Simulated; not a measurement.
Runs of the program on NiS. The structure is hexagonal, space group P6_3/mmc (No. 194). Conventional cell: a = 3.425 Å, b = 3.425 Å, c = 5.340 Å, α = 90.00°, β = 90.00°, γ = 120.00°. Ni (site symmetry -3m) has 6 S at 2.39 Å and 2 Ni at 2.67 Å as nearest neighbours. Around S (site symmetry -6m2) lie 6 Ni at 2.39 Å.

```tsv
task	level	U	cell	cutoff (eV)	points for each segment of the path	hubbard projectors	double counting	gap on the mesh (eV)	pressure (GPa)	moment (μB)	relaxed volume (Å³/atom)
density of states	r2SCAN	-	as given	500	-	-	-	0.71	(b)	0.00	-
band structure	PBEsol+U	Ni d U = 2 eV	as given	420	14	ortho-atomic (the default)	fll (the default)	-	-3.1	0.00	-
relaxation of cell and atoms	SVWN5	-	relaxed	420	-	-	-	none	0.0	0.00	12.39
relaxation of cell and atoms	BLYP	-	relaxed	420	-	-	-	-	0.0	0.00	(a)
```

Alike in all rows: potentials or basis built-in PAW; spin collinear, ferromagnetic start; k mesh 9 × 9 × 5; smearing fermi-dirac 0.05 eV.

Task: Estimate the missing entries.

Result: (a) 14.38; (b) 4.2.

Caveats: the PAW data sets come from PBE, with cores solved anew for the run's functional, which leaves a small shift of forces and pressure; the starting moments weren't kept; the magnetic or orbital state may not be the lowest (some runs); the plane-wave basis is chosen anew once the cell has moved, so the energies of steps on either side of that aren't comparable (some runs); odd divisions of the mesh miss points on the zone boundary, where band edges often lie, so the gap on the mesh can be too wide (some runs).

A k mesh can miss the band edges.

A gap of «none» marks a metal or a gap under the smearing width.

Runs at the PBE level aren't shown here.

Run times: 4 timed runs behind this (inputs of 4 atoms) needed 25 s to 1.9 min of wall time each, on 2 threads of Arm Neoverse V1. Among them: BLYP cell relaxation, 25 s; SVWN5 cell relaxation, 27 s; PBEsol+U band structure, 54 s. Launch command: `dft run input.yaml --threads 2 --pin off --max-ram 5120MiB --backend cpu --events-out ev --progress --plain --runs-dir out`. This isn't a like-for-like benchmark. The hosts were shared with other jobs. The program was a development build.
